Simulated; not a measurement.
The system is Na.

```
CELL_PARAMETERS angstrom
3.70038 0.00000 0.00000
-1.85019 3.20463 0.00000
0.00000 0.00000 12.53732
ATOMIC_POSITIONS crystal
Na 0.66667 0.33333 0.75000
Na 0.00000 0.00000 0.50000
Na 0.33333 0.66667 0.25000
Na 0.00000 0.00000 0.00000
```

This isn't the form of Na at room conditions, which is bcc.

Base run:

```yaml
Program: an electronic-structure code
Functional: r2SCAN
Potentials_or_basis: all-electron LAPW, scalar-relativistic
Cutoff: 67 eV (chosen from the basis error)
Basis_error_allowed: 0.002 eV/atom
k_mesh: 8 × 8 × 3
Occupations: fermi-dirac, width 0.05 eV
Spin: no spin polarisation
```

Its results: pressure 0.1 GPa.

Task: The run is repeated on the same cell with these changes: functional from r2SCAN to LDA. What comes out?

Result: Pressure -0.8 GPa.

Wall time of the runs with 4 atoms in the input: LDA band structure, 2.6 s; r2SCAN band structure, 3 s. They ran on 2 threads of Arm Neoverse V2. This isn't a like-for-like benchmark. The hosts were shared, and the program was a development build.
